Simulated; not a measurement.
YbMn2Sb2: the effect of target pressure

Crystal: YbMn2Sb2.

```
CELL_PARAMETERS angstrom
4.52200 0.00000 0.00000
-2.26100 3.91617 0.00000
0.00000 0.00000 7.43900
ATOMIC_POSITIONS crystal
Yb 0.00000 0.00000 0.00000
Sb 0.66667 0.33333 0.74000
Sb 0.33333 0.66667 0.26000
Mn 0.66667 0.33333 0.38000
Mn 0.33333 0.66667 0.62000
```

Alike in all runs:

| Property | Result |
| --- | --- |
| Program | unnamed code |
| Task | relaxation of cell and atoms |
| Functional | PBEsol |
| Potentials or basis | built-in PAW |
| Cutoff | 420 eV (not typed: the program's choice for these potentials) |
| k mesh | 7 × 7 × 4 |
| Occupations | fermi-dirac, width 0.05 eV |
| Spin | collinear spin, ferromagnetic start |
| Starting moments | [1.0, 0.0, 0.0, 4.0, 4.0] μB |

Each run relaxes the cell or the atoms first.

```tsv
target pressure	relaxed volume (Å³/atom)	moment (μB)
10 GPa	?	?
20 GPa	17.87	3.86
30 GPa	16.53	2.22
```

Task: What does the run with target pressure 10 GPa give?

Result: Relaxed volume 19.34 Å³/atom; moment 4.44 μB.

Caveats: the volume moved by over 15 %; the plane-wave basis is chosen anew once the cell has moved, so the energies of steps on either side of that aren't comparable; without U or exact exchange the f levels are misplaced, which can shift volumes; only a ferromagnetic start was run, and an antiferromagnetic order may lie lower in energy; the PAW data sets come from PBE, with cores solved anew for the run's functional, which leaves a small shift of forces and pressure; the starting moments weren't kept.

Cost: 3 timed runs behind this (PBEsol cell relaxation; inputs of 5 atoms) took 3.9 to 6.8 min of wall time each, on 2 threads of Arm Neoverse V1. Launch command: `dft run input.yaml --threads 2 --pin off --max-ram 5632MiB --backend cpu --events-out ev --progress --plain --runs-dir out`. The hosts were shared with other jobs. The program was a development build.
